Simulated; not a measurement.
**NaBi: ab initio molecular dynamics**

Theory: DFT PBE, scalar-relativistic, plane waves, PAW. The runs took a 420 eV cutoff, a shifted (0.5, 0.5, 0.5 steps) 2×2×2 mesh and Fermi–Dirac smearing (0.069 eV). The mesh is coarse. Spin–orbit coupling is left out, which matters for the heavy elements here. No spin polarisation.

16 atoms, starting at 1.02 times the perfect crystal's volume (space group P4/mmm, the cell as given, not relaxed at this level); Langevin thermostat at 800 K (friction 0.005 fs⁻¹), fixed cell; 18 steps of 6 fs. The run is short and not equilibrated. The crystal has no gap, and so coarse a mesh can leave errors of tens of meV/atom and of a GPa or more. The time step is on the long side.

First frame:

```
Na Bi
1.0
     0.00000   -6.85551    4.89937
    -6.85551    0.00000   -4.89937
     6.85551    0.00000   -4.89937
Na Bi
8 8
Direct
  0.25000 0.00000 0.75000
  0.75000 0.25000 0.00000
  0.25000 0.25000 0.50000
  0.25000 0.75000 0.00000
  0.75000 0.00000 0.25000
  0.75000 0.50000 0.75000
  0.25000 0.50000 0.25000
  0.75000 0.75000 0.50000
  0.50000 0.50000 0.00000
  0.00000 0.75000 0.25000
  0.50000 0.75000 0.75000
  0.50000 0.25000 0.25000
  0.00000 0.50000 0.50000
  0.00000 0.00000 0.00000
  0.50000 0.00000 0.50000
  0.00000 0.25000 0.75000
```

| Quantity | Value |
| --- | --- |
| Mean temperature over the second half | 582 K |
| Mean pressure over the second half (kinetic part included) | 1.3 GPa |
| Mean potential energy above the perfect crystal (as given, at volume ratio 1; besides heat the difference comes from the volume, 2 % larger; the free energy holds the electrons' entropy) | 54 meV/atom |
| Mean-square drift of Bi from first to last step (mean shift of all atoms removed) | 0.07 Å² |
| Mean-square drift of Na from first to last step (mean shift of all atoms removed) | 0.10 Å² |

Pair distribution functions g(r), second half of the run, up to half the cell's height:

```tsv
r (Å)	Bi-Bi	Bi-Na	Na-Na
2.65	0.0	0.0	0.0
2.75	0.0	0.0	0.3
2.85	0.0	0.0	0.4
2.95	0.0	0.3	0.3
3.05	0.1	0.8	0.6
3.15	1.0	3.7	1.3
3.25	2.6	3.7	2.8
3.35	4.3	4.6	1.7
```

Along the run (potential energy from its first value; pressure with the kinetic part):

```csv
t (fs),T (K),ΔE_pot (meV/atom),P (GPa)
0.0,750,0.0,0.4
6.0,688,1.5,0.4
12.0,661,5.4,0.5
18.0,684,11.6,0.6
24.0,588,19.3,0.7
30.0,546,27.6,0.8
36.0,475,35.7,0.9
42.0,464,42.7,1.0
48.0,406,48.1,1.1
54.0,477,51.8,1.2
60.0,464,54.9,1.2
66.0,477,57.0,1.3
72.0,614,57.4,1.4
78.0,638,56.3,1.3
84.0,669,55.4,1.3
90.0,652,55.3,1.3
96.0,584,55.3,1.3
102.0,606,55.2,1.3
108.0,638,55.6,1.3
```

Cost: 1 run of about 6.9 core-minutes (earlier runs that led there not counted), on Arm Neoverse V2 (shared hosts).